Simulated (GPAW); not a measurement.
Input of a GPAW 26.7.0 run:

run.py

```python
from ase.dft.bandgap import bandgap
from ase.io import read, write
from gpaw import GPAW, PW
from gpaw.response.df import DielectricFunction

atoms = read('POSCAR')

calc = GPAW(mode=PW(500),
            xc='PBE',
            kpts={'size': (7, 7, 7), 'gamma': True},
            occupations={'name': 'fermi-dirac', 'width': 0.05},
            nbands=28,
            convergence={'density': 1e-06},
            maxiter=150,
            txt='gpaw.txt')
atoms.calc = calc
energy = atoms.get_potential_energy()
calc.write('gs.gpw')
write('result.traj', atoms)
print(f'Energy: {energy:.6f} eV')
print('Fermi level:', round(calc.get_fermi_level(), 4), 'eV')
print(f'Gap: {bandgap(calc)[0]:.4f} eV, direct: {bandgap(calc, direct=True)[0]:.4f} eV')

dense = calc.fixed_density(kpts={'size': (21, 21, 21), 'gamma': True},
                           nbands=41, convergence={'bands': 35, 'eigenstates': 1e-7},
                           update_fermi_level=True, txt='dense.txt')
dense.write('dense.gpw', mode='all')

df = DielectricFunction('dense.gpw', frequencies={'type': 'nonlinear', 'domega0': 0.05, 'omega2': 10},
                        eta=0.1, ecut=50, nbands=35, rate='eta', txt='df.txt')
for direction in ['x']:
    df.get_dielectric_function(xc='RPA', direction=direction, filename=f'df_{direction}.csv')
```

Contents of POSCAR:

```
NbRu
1.0
    3.1409676979      0.0000000000      0.0000000000
    0.0000000000      3.1409676979      0.0000000000
    0.0000000000      0.0000000000      3.1409676979
Ru Nb
1 1
Direct
    0.5000000000      0.5000000000      0.5000000000
    0.0000000000      0.0000000000      0.0000000000
```

Potentials or basis: GPAW PAW data sets (gpaw-data 1.2.1), pw.

The run is started by

```console
$ OMP_NUM_THREADS=1 python run.py
```

**Question.** Predict the band gap on the k mesh.

**Answer.** None (metal or under the smearing width).

Dielectric function (mean over the directions given):
| energy (eV) | real part | imaginary part |
| --- | --- | --- |
| 0.41 | -111.28 | 203.18 |
| 0.77 | -46.48 | 52.40 |
| 1.26 | -7.18 | 27.80 |
| 1.77 | 5.26 | 22.52 |
| 2.30 | 5.82 | 32.18 |
| 2.79 | -2.17 | 24.21 |
| 3.17 | -2.58 | 19.40 |
| 3.69 | -2.71 | 19.54 |
| 4.16 | -7.29 | 16.60 |
| 4.65 | -4.80 | 15.29 |
| 5.16 | -7.92 | 12.87 |
| 5.68 | -9.51 | 9.46 |
| 6.07 | -7.63 | 6.16 |
| 6.55 | -5.87 | 5.43 |
| 7.04 | -6.18 | 3.96 |
| 7.55 | -4.95 | 2.50 |
| 8.07 | -3.49 | 1.72 |
| 8.43 | -2.75 | 1.55 |
| 8.89 | -2.21 | 1.68 |
| 9.47 | -1.60 | 1.21 |
| 9.96 | -0.90 | 0.99 |
| 10.46 | -0.19 | 1.47 |
| 10.88 | -0.19 | 1.72 |
| 11.31 | 0.08 | 1.81 |
| 11.85 | 0.05 | 2.03 |
| 12.30 | -0.10 | 2.17 |
| 12.77 | -0.08 | 2.27 |
| 13.36 | -0.24 | 1.95 |
| 13.72 | -0.37 | 1.94 |
| 14.22 | -0.34 | 1.82 |
| 14.73 | -0.33 | 1.74 |
| 15.26 | -0.29 | 1.77 |
| 15.80 | -0.20 | 1.58 |
| 16.36 | -0.07 | 1.64 |
| 16.78 | -0.33 | 1.74 |
| 17.36 | -0.32 | 1.31 |
| 17.96 | -0.23 | 1.56 |
| 18.58 | -0.65 | 1.47 |
| 19.22 | -0.66 | 0.93 |
| 19.87 | -0.37 | 0.75 |

Caveat: the intraband term hangs on this k mesh; the long-wavelength limit can be off by several per cent where d states take part; independent-particle spectra lack excitons.

Cost: a run of the GPAW calculation behind this (2 atoms in its input) needed 4.3 min of wall time on one thread of Arm Neoverse V1. The host was shared with other jobs, which can slow a run.
